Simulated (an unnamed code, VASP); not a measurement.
Two plane-wave programs on Al

INCAR

```
PREC     = Accurate       # precision mode
ENCUT    = 600            # plane-wave cutoff, eV
EDIFF    = 1E-7           # SCF threshold, eV
ISMEAR   = 0              # smearing method
SIGMA    = 0.1            # smearing width, eV
LREAL    = F              # projectors in reciprocal space
LASPH    = T              # aspherical terms in the spheres
NELM     = 60             # most SCF steps
ALGO     = Normal         # electronic algorithm
ISIF     = 3              # what is computed and relaxed
LWAVE    = F              # write WAVECAR
LCHARG   = F              # write CHGCAR
GGA      = PE             # functional
IBRION   = 2              # ionic algorithm
NSW      = 90             # ionic steps
EDIFFG   = -0.0325        # ionic threshold
```

Contents of KPOINTS:

```
Automatic mesh
0
Gamma
  6 6 6
```

Contents of POSCAR:

```
Al
1.0
    2.2426818810      1.2948129877      3.9492366415
   -2.2426818810      1.2948129877      3.9492366415
    0.0000000000     -2.5896259753      3.9492366415
Al
2
Direct
    0.0000000000      0.0000000000      0.0000000000
    0.5000000000      0.5000000000      0.5000000000
```

Input for the unnamed code:

```yaml
crystal:
  lattice:
    - [2.242681881, 1.2948129877, 3.9492366415]
    - [-2.242681881, 1.2948129877, 3.9492366415]
    - [0.0, -2.5896259753, 3.9492366415]
  atoms:
    - { symbol: Al, position: [0.0, 0.0, 0.0] }
    - { symbol: Al, position: [0.5, 0.5, 0.5] }
basis:
  ecutwfc: 420
kpoints:
  mp_grid: { grid: [6, 6, 6] }
hamiltonian:
  xc: pbe
scf:
  occupations: { method: gaussian, width: 0.1 }
output:
  forces: true
  stress: true
  eigenvalues: true
relax:
  adjacent_minimum: "off"
  f_tol: 0.0325
  max_steps: 70
  cell: { stress_tol: 0.24 }
```

Alike in both runs: task relaxation of cell and atoms; functional PBE; k mesh 6 × 6 × 6; occupations gaussian, width 0.1 eV; no spin polarisation.

|  | VASP | unnamed code |
| --- | --- | --- |
| version | VASP 6.6.1 | unnamed code |
| potentials or method | VASP PAW PBE potentials, release 64 (Al) | scalar-relativistic, plane waves, PAW |
| plane-wave cutoff (eV) | 600 | 420 |
| valence electrons in the cell | 6 | 6 |

```tsv
	VASP	unnamed code	unnamed code less VASP
gap on the k mesh at the Fermi level, each at its own relaxed structure (eV)	none	none	-
relaxed volume (Å³/atom)	16.47	16.51	+0.041
relaxed cell length with the largest relative difference (Å)	5.056	5.066	+0.0108
energy change over the relaxation (meV/atom)	-1058	-1057	+1.0
```

A gap of «none» marks a metal or a gap that the smearing closes.

Caveats: the volume moved by over 15 % (VASP).

Cost of the runs:

|  | unnamed code | VASP |
| --- | --- | --- |
| wall time | 7.2 s | not given |
| run on | 2 threads | 1 core |
| processor | Intel Xeon Platinum 8488C (Sapphire Rapids) | Intel Xeon Platinum 8259CL (Skylake/Cascade Lake) |
| launch command | `dft run input.yaml --threads 2 --pin off --max-ram 5120MiB --backend cpu --events-out ev --progress --plain --runs-dir out` | `mpirun -np 1 vasp_std > vasp.out` |

Each time is that of a single run on a host shared with other jobs, which can slow it. The unnamed code's time covers its whole relaxation, of 20 steps. The unnamed code was a development build.
